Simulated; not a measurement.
# Cu3Pt (Pm-3m): notebook

The runs below take Cu3Pt through single point, equation of state, with PBEsol.

All numbers are computed with an electronic-structure code; they aren't measurements. Logs are shortened: lines on timing, memory, paths and dates and some standing lists are left out, and cuts for length are marked.

**1. The crystal as given**

The structure is cubic, space group Pm-3m (No. 221). The conventional cell has a = 3.710 Å, b = 3.710 Å, c = 3.710 Å, α = 90.00°, β = 90.00°, γ = 90.00°. Around Pt (site symmetry m-3m) lie 12 Cu at 2.62 Å. Cu (site symmetry 4/mmm) is surrounded by 4 Pt at 2.62 Å and 8 Cu at 2.62 Å.

**2. Single point, PBEsol, 12.00 Å³/atom (volume scaled by 0.94)**

input.yaml reads:

```yaml
crystal:
  lattice:
    - [3.6342644633, 0.0, 0.0]
    - [0.0, 3.6342644633, 0.0]
    - [0.0, 0.0, 3.6342644633]
  atoms:
    - { symbol: Pt, position: [0.0, 0.0, 0.0] }
    - { symbol: Cu, position: [0.5, 0.5, 0.0] }
    - { symbol: Cu, position: [0.5, 0.0, 0.5] }
    - { symbol: Cu, position: [0.0, 0.5, 0.5] }
kpoints:
  mp_grid: { grid: [7, 7, 7] }
scf:
  occupations: { method: fermi_dirac, width: 0.05 }
hamiltonian:
  xc: pbesol
  pseudopotentials: { kind: all_electron, lapw: { basis_error: 0.002 } }
output:
  forces: true
  stress: true
  eigenvalues: true
```

Potentials or basis: all-electron LAPW, scalar-relativistic.

Started as:

```
dft run input.yaml --threads 2 --pin off --max-ram 6144MiB --backend cpu --events-out ev --progress --plain --runs-dir out
```

What it wrote:

```text
Warning: RAYON_NUM_THREADS=2 ignored (pool sized by the plan → 2); use --threads N
LAPW: plane waves up to 8.640 Å⁻¹, error target 2.0e-3 eV per atom; small_component_spin mean_spin; Cu in spheres of 1.255 Å, 19 of its electrons in bands, Dirac shells []; Pt in spheres of 1.315 Å, 42 of its electrons in bands, Dirac shells [] (how accurate: hamiltonian.pseudopotentials.lapw.basis_error, Limitations)
Engine: dft, x86_64-unknown-linux-gnu
Pseudopotentials: kind: all_electron
Pseudopotential: Pt, LAPW, valence charge 42, lapw/all_electron/scalar/gaussian/Pt, Koelling and Harmon's equation, gaussian nucleus
Pseudopotential: Cu, LAPW, valence charge 19, lapw/all_electron/scalar/gaussian/Cu, Koelling and Harmon's equation, gaussian nucleus
Functional definition: PBEsol
  exchange = pbesol_x
  correlation = pbesol_c
Crystal: 4 atoms, lattice volume = 48.001 Å³
Basis set: ecut = 284.43139182107194 eV, 485 PW (Γ), exchange–correlation at level 2
Bands: 60, of which v1, the nominal top of the filled ones, is band 50 counted from 1 (49 counted from 0)
Symmetry: 48 space group operations
Space group: Pm-3m (ITA 221), of the structure as read, at distance tolerance 3.6e-5 Å
k-points: 20 of 343
Non-local potential: Pt, projectors of the file, none
Non-local potential: Cu, projectors of the file, none
Initial density: superposition of atomic densities (chi_scale 0.1, normalization cell, long waves kept (reshape's long-wave potential 0.00 eV rms))
Initial wavefunctions: plane waves of lowest kinetic energy (no species holds an atomic orbital)
Functional: x = pbesol(κ = 0.804, μ = 0.12345679012345678), c = pbesol(β = 0.046)
iter 1 solved again at ethr=1.07e-3 eV; its pass at ethr=1.00e-1 eV (dr2=1.06e0 eV) is discarded
SCF iter   1: F=—  HF=-635815.727274 eV  |F-HF|=—  |Δ(HF+E_count)|=         —  Δρ=5.30e-2  dr2=1.06e0  ethr=1.07e-3  ⟨swp⟩=2.0  Hψ=7901  notcnv=0
preconditioner: auto → Kerker (q_TF=auto, 3.078 Å⁻¹)  [metal: Δε(μ)=0.086 eV  Ē_g=11.533 eV  σ=0.050 eV  W_gap=0.37  n_scr=26 (ndim 8)  ℏωp=35.1 eV  f_vac=0.000  D(μ)=2.66/eV (n_scr^D=26)]
SCF iter   2: F=—  HF=-635820.411962 eV  |F-HF|=—  |Δ(HF+E_count)|=    4.68e0  Δρ=6.17e-2  dr2=3.07e0  ethr=1.07e-3  ⟨swp⟩=3.0  Hψ=4047  notcnv=0
preconditioner: auto → Resta (q_TF=auto, 3.078 Å⁻¹)  ε∞=7.3  [insulator: Δε(μ)=0.184 eV  Ē_g=14.028 eV  σ=0.050 eV  W_gap=0.53  n_scr=26 (ndim 8)  ℏωp=35.1 eV  f_vac=0.000  D(μ)=0.66/eV (n_scr^D=0)  ε∞_Penn≈7.3]
SCF iter   3: F=—  HF=-635813.127330 eV  |F-HF|=—  |Δ(HF+E_count)|=    7.28e0  Δρ=1.94e-2  dr2=2.77e-1  ethr=1.07e-3  ⟨swp⟩=2.4  Hψ=3532  notcnv=0
SCF iter   4: F=—  HF=-635812.405991 eV  |F-HF|=—  |Δ(HF+E_count)|=   7.21e-1  Δρ=1.24e-2  dr2=8.75e-2  ethr=2.80e-4  ⟨swp⟩=2.0  Hψ=3615  notcnv=0
SCF iter   5: F=—  HF=-635812.362358 eV  |F-HF|=—  |Δ(HF+E_count)|=   4.36e-2  Δρ=7.17e-3  dr2=4.11e-2  ethr=8.84e-5  ⟨swp⟩=2.0  Hψ=3598  notcnv=0
SCF iter   6: F=—  HF=-635812.340566 eV  |F-HF|=—  |Δ(HF+E_count)|=   2.18e-2  Δρ=3.93e-3  dr2=1.16e-2  ethr=4.16e-5  ⟨swp⟩=2.0  Hψ=3348  notcnv=0
iter 7 solved again at ethr=1.76e-7 eV; its pass at ethr=1.17e-5 eV (dr2=1.75e-4 eV) is discarded
SCF iter   7: F=—  HF=-635812.330385 eV  |F-HF|=—  |Δ(HF+E_count)|=   1.02e-2  Δρ=5.84e-4  dr2=1.74e-4  ethr=1.76e-7  ⟨swp⟩=2.0  Hψ=5846  notcnv=0
SCF iter   8: F=—  HF=-635812.330392 eV  |F-HF|=—  |Δ(HF+E_count)|=   6.35e-6  Δρ=3.78e-4  dr2=1.10e-4  ethr=1.76e-7  ⟨swp⟩=2.0  Hψ=3416  notcnv=0
SCF iter   9: F=—  HF=-635812.330326 eV  |F-HF|=—  |Δ(HF+E_count)|=   6.53e-5  Δρ=6.67e-5  dr2=2.97e-6  ethr=1.11e-7  ⟨swp⟩=2.0  Hψ=3416  notcnv=0
SCF iter  10: F=—  HF=-635812.330326 eV  |F-HF|=—  |Δ(HF+E_count)|=   6.66e-7  Δρ=1.64e-5  dr2=7.05e-8  ethr=3.00e-9  ⟨swp⟩=2.0  Hψ=3416  notcnv=0
SCF iter  11: F=-635812.330326 eV  HF=-635812.330326 eV  |F-HF|=3.85e-8  |Δ(HF+E_count)|=   4.47e-8  Δρ=4.80e-6  dr2=7.19e-9  ethr=7.12e-11  ⟨swp⟩=2.0  Hψ=3416  notcnv=0
SCF 1 converged in 11 iterations: F = -635812.330326 eV  dr2 = 7.19e-9
SCF converged after 11 iterations
Free energy (F): -635812.330326 eV
Harris-Foulkes:  -635812.330326 eV  (|F-HF|=3.85e-8)
Internal energy: -635812.311437 eV  (E = F + TS)
E sigma→0 (E₀):  -635812.320881 eV
Entropy (-TS):   -0.018888 eV (-4.722 meV/atom)
Fermi energy:    21.115398 eV
--- Per-component energies (eV) ---
  E_band       = -4431.186845
  E_kinetic    = 705983.095792
  E_xc         = -14966.282347
  E_electrostatic = -1326829.124883  (all electrons and nuclei)
  E_smearing   = -0.018888  (= −TS)
  E_closure    = 0.000000  (closes the sum)
  E_atoms      = -635791.861301  (free atoms, spherical and without spin; not in F)
  Σ components = -635812.330326   (vs F -635812.330326, Δ=0.00e0)
  Basis errors (estimates in eV, not in F): energy 4.4e-4 per atom: plane waves 4.0e-4 (2.1e-4 summed), levels above the bands 3.2e-124, relativity 4.9e-8, radial functions 3.6e-5, core shells 5.5e-7; eigenvalues (radial functions only) 2.0e-6; not estimated: angular momenta, meshes, grids; target (lapw.basis_error) 2.0e-3; muffin-tin radii Cu 1.255 Å, Pt 1.315 Å
--- Forces (eV/Å), atoms counted from 1 ---
  atom   1  Pt    -0.00000000     0.00000000    -0.00000000
  atom   2  Cu    -0.00000000     0.00000000    -0.00000000
  atom   3  Cu    -0.00000000    -0.00000000     0.00000000
  atom   4  Cu     0.00000000     0.00000000     0.00000000
  max |Σ_I F_I| component: 9.20e-31 eV/Å
--- Stress (GPa, compression-positive) ---
        5.981968       0.000000       0.000000
        0.000000       5.981968       0.000000
        0.000000       0.000000       5.981968
  P = ⅓ Tr σ = 5.9820 GPa (59.820 kbar)
--- Band table (eV; the first three rows and the last of 20) ---
  k-point 0: bands = ["-281.5501", "-281.5501", "-281.5501", "-281.5371", "-281.5371", "-90.8939", "-90.8807", "-90.8807", "-76.9763", "-48.4549", "-48.4549", "-48.4549", "-48.4118", "-48.4118", "-48.4118", "-48.3852", "-48.3852", "-48.3852", "-45.5053", "-45.4963", "-45.4963", "-45.4963", "-45.4887", "-45.4887", "-45.4887", "-31.1807", "-31.1807", "-31.1807", "11.2936", "15.1697", "15.1697", "16.1227", "16.1227", "16.1227", "16.3773", "18.2187", "18.2187", "18.2187", "19.2130", "19.2130", "19.7127", "19.8646", "19.8646", "19.8646", "20.4391", "20.4391", "21.0450", "21.0450", "21.0450", "22.8432", "22.8432", "22.8432", "28.6384", "30.5279", "30.5279", "32.9461", "32.9461", "32.9461", "35.6536", "35.6536"]
  k-point 1: bands = ["-281.5501", "-281.5501", "-281.5501", "-281.5371", "-281.5371", "-90.8934", "-90.8813", "-90.8807", "-76.9763", "-48.4530", "-48.4530", "-48.4516", "-48.4123", "-48.4123", "-48.4118", "-48.3887", "-48.3867", "-48.3867", "-45.5053", "-45.4963", "-45.4963", "-45.4963", "-45.4887", "-45.4887", "-45.4887", "-31.1828", "-31.1807", "-31.1807", "11.5609", "15.2915", "15.2977", "16.2019", "16.2192", "16.2192", "16.4502", "18.1268", "18.2887", "18.2887", "19.1354", "19.2378", "19.5535", "19.5535", "19.6391", "19.8648", "20.2454", "20.3438", "20.4784", "20.4784", "21.0344", "21.7722", "23.7780", "23.7780", "29.1235", "30.2125", "31.5873", "32.8334", "32.8334", "32.8871", "34.4633", "35.2288"]
  k-point 2: bands = ["-281.5501", "-281.5501", "-281.5501", "-281.5371", "-281.5371", "-90.8918", "-90.8828", "-90.8807", "-76.9763", "-48.4480", "-48.4480", "-48.4420", "-48.4139", "-48.4139", "-48.4120", "-48.3985", "-48.3899", "-48.3899", "-45.5053", "-45.4963", "-45.4963", "-45.4963", "-45.4887", "-45.4887", "-45.4887", "-31.1878", "-31.1809", "-31.1809", "12.3261", "15.4218", "15.6234", "16.4158", "16.5039", "16.5039", "16.6883", "17.8832", "18.4948", "18.4948", "18.7508", "18.7508", "18.9265", "19.2831", "19.4252", "19.5158", "19.8491", "19.8491", "19.8652", "20.1438", "20.3074", "21.0121", "25.4508", "25.4508", "29.4497", "29.5957", "31.5188", "31.5188", "32.3162", "32.7962", "34.7774", "35.9261"]
  k-point 19: bands = ["-281.5501", "-281.5501", "-281.5501", "-281.5371", "-281.5371", "-90.8855", "-90.8849", "-90.8849", "-76.9760", "-48.4743", "-48.4455", "-48.4453", "-48.4453", "-48.3920", "-48.3920", "-48.3888", "-48.3883", "-48.3883", "-45.5053", "-45.4963", "-45.4963", "-45.4963", "-45.4887", "-45.4887", "-45.4887", "-31.1885", "-31.1882", "-31.1882", "15.0893", "15.2101", "15.2101", "15.9265", "17.8381", "17.8381", "18.1036", "18.2339", "18.2339", "18.2541", "18.2541", "18.3293", "19.1429", "19.2234", "19.2234", "19.6658", "19.7281", "20.0635", "20.0635", "20.3288", "20.3288", "21.3182", "21.4807", "21.4807", "25.6381", "27.0672", "27.0672", "27.7835", "39.5090", "39.5090", "40.0869", "40.2692"]
```

It took 17 s on 2 threads of Intel Xeon Platinum 8375C at 2.90GHz (Ice Lake), shared host; peak memory 0.47 GiB.

What came out:

```yaml
Free_energy: -635812.3303 eV
Pressure: 6.0 GPa
Band_gap_on_the_k_mesh: none (metal or under the smearing width)
```

**3. Single point, PBEsol, 12.26 Å³/atom (volume scaled by 0.96)**

input.yaml: that of step 2 with these lines changed.

```diff
@@ -2,5 +2,5 @@
   lattice:
-    - [3.6342644633, 0.0, 0.0]
-    - [0.0, 3.6342644633, 0.0]
-    - [0.0, 0.0, 3.6342644633]
+    - [3.6598587183, 0.0, 0.0]
+    - [0.0, 3.6598587183, 0.0]
+    - [0.0, 0.0, 3.6598587183]
   atoms:
```

Potentials or basis: all-electron LAPW, scalar-relativistic.

Started as:

```
dft run input.yaml --threads 2 --pin off --max-ram 6144MiB --backend cpu --events-out ev --progress --plain --runs-dir out
```

Wall time 20 s (2 threads of Intel Xeon Platinum 8375C at 2.90GHz (Ice Lake), shared host); peak memory 0.47 GiB.

Results (log left out):

```yaml
Free_energy: -635812.3536 eV
Pressure: 1.4 GPa
Band_gap_on_the_k_mesh: none (metal or under the smearing width)
```

**4. Single point, PBEsol, 12.51 Å³/atom (volume scaled by 0.98)**

input.yaml: that of step 3 with these lines changed.

```diff
@@ -2,5 +2,5 @@
   lattice:
-    - [3.6598587183, 0.0, 0.0]
-    - [0.0, 3.6598587183, 0.0]
-    - [0.0, 0.0, 3.6598587183]
+    - [3.6850999209, 0.0, 0.0]
+    - [0.0, 3.6850999209, 0.0]
+    - [0.0, 0.0, 3.6850999209]
   atoms:
```

Started as:

```
dft run input.yaml --threads 2 --pin off --max-ram 6144MiB --backend cpu --events-out ev --progress --plain --runs-dir out
```

Run time: 19 s. Hardware: 2 threads of Intel Xeon Platinum 8375C at 2.90GHz (Ice Lake), shared host; peak memory 0.47 GiB.

The run converged. Its results:

| Property | Result |
| --- | --- |
| Free energy | -635812.3497 eV |
| Pressure | -2.6 GPa |
| Band gap on the k mesh | none (metal or under the smearing width) |

**5. Single point, PBEsol, 12.77 Å³/atom**

input.yaml: that of step 4 with these lines changed.

```diff
@@ -2,5 +2,5 @@
   lattice:
-    - [3.6850999209, 0.0, 0.0]
-    - [0.0, 3.6850999209, 0.0]
-    - [0.0, 0.0, 3.6850999209]
+    - [3.71, 0.0, 0.0]
+    - [0.0, 3.71, 0.0]
+    - [0.0, 0.0, 3.71]
   atoms:
```

Started as:

```
dft run input.yaml --threads 2 --pin off --max-ram 6144MiB --backend cpu --events-out ev --progress --plain --runs-dir out
```

Run time: 19 s. Hardware: 2 threads of Intel Xeon Platinum 8375C at 2.90GHz (Ice Lake), shared host; peak memory 0.47 GiB.

It converged, with:

* Free energy: -635812.3217 eV
* Pressure: -6.1 GPa
* Band gap on the k mesh: none (metal or under the smearing width)

**6. Single point, PBEsol, 13.02 Å³/atom (volume scaled by 1.02)**

input.yaml: that of step 5 with these lines changed.

```diff
@@ -2,5 +2,5 @@
   lattice:
-    - [3.71, 0.0, 0.0]
-    - [0.0, 3.71, 0.0]
-    - [0.0, 0.0, 3.71]
+    - [3.7345702525, 0.0, 0.0]
+    - [0.0, 3.7345702525, 0.0]
+    - [0.0, 0.0, 3.7345702525]
   atoms:
```

Potentials or basis: all-electron LAPW, scalar-relativistic.

Started as:

```
dft run input.yaml --threads 2 --pin off --max-ram 6144MiB --backend cpu --events-out ev --progress --plain --runs-dir out
```

Wall time 17 s (2 threads of Intel Xeon Platinum 8375C at 2.90GHz (Ice Lake), shared host); peak memory 0.47 GiB.

It converged, with:

```yaml
Free_energy: -635812.2726 eV
Pressure: -9.2 GPa
Band_gap_on_the_k_mesh: none (metal or under the smearing width)
```

**7. Single point, PBEsol, 13.28 Å³/atom (volume scaled by 1.04)**

input.yaml: that of step 6 with these lines changed.

```diff
@@ -2,5 +2,5 @@
   lattice:
-    - [3.7345702525, 0.0, 0.0]
-    - [0.0, 3.7345702525, 0.0]
-    - [0.0, 0.0, 3.7345702525]
+    - [3.7588213882, 0.0, 0.0]
+    - [0.0, 3.7588213882, 0.0]
+    - [0.0, 0.0, 3.7588213882]
   atoms:
```

Started as:

```
dft run input.yaml --threads 2 --pin off --max-ram 6144MiB --backend cpu --events-out ev --progress --plain --runs-dir out
```

Run time: 17 s. Hardware: 2 threads of Intel Xeon Platinum 8375C at 2.90GHz (Ice Lake), shared host; peak memory 0.47 GiB.

It converged, with:

| Quantity | Value |
| --- | --- |
| Free energy | -635812.2048 eV |
| Pressure | -12.0 GPa |
| Band gap on the k mesh | none (metal or under the smearing width) |

**8. Single point, PBEsol, 13.53 Å³/atom (volume scaled by 1.06)**

input.yaml: that of step 7 with these lines changed.

```diff
@@ -2,5 +2,5 @@
   lattice:
-    - [3.7588213882, 0.0, 0.0]
-    - [0.0, 3.7588213882, 0.0]
-    - [0.0, 0.0, 3.7588213882]
+    - [3.7827635712, 0.0, 0.0]
+    - [0.0, 3.7827635712, 0.0]
+    - [0.0, 0.0, 3.7827635712]
   atoms:
```

Started as:

```
dft run input.yaml --threads 2 --pin off --max-ram 6144MiB --backend cpu --events-out ev --progress --plain --runs-dir out
```

Wall time 16 s (2 threads of Intel Xeon Platinum 8375C at 2.90GHz (Ice Lake), shared host); peak memory 0.44 GiB.

The run converged. Its results:

| Quantity | Value |
| --- | --- |
| Free energy | -635812.1208 eV |
| Pressure | -14.4 GPa |
| Band gap on the k mesh | none (metal or under the smearing width) |

**9. Equation of state, PBEsol**

Potentials or basis: all-electron LAPW, scalar-relativistic.

No new run: the results of the series are fitted here.

Results:

| Property | Result |
| --- | --- |
| Equilibrium volume | 12.34 Å³/atom |
| Bulk modulus | 198 GPa |
| Pressure derivative of the bulk modulus | 5.1 |

Energy against volume, from the lowest point:
| volume (Å³/atom) | energy (meV/atom) |
| --- | --- |
| 12.000 | 5.82 |
| 12.256 | 0.00 |
| 12.511 | 0.99 |
| 12.766 | 7.98 |
| 13.022 | 20.26 |
| 13.277 | 37.19 |
| 13.532 | 58.21 |
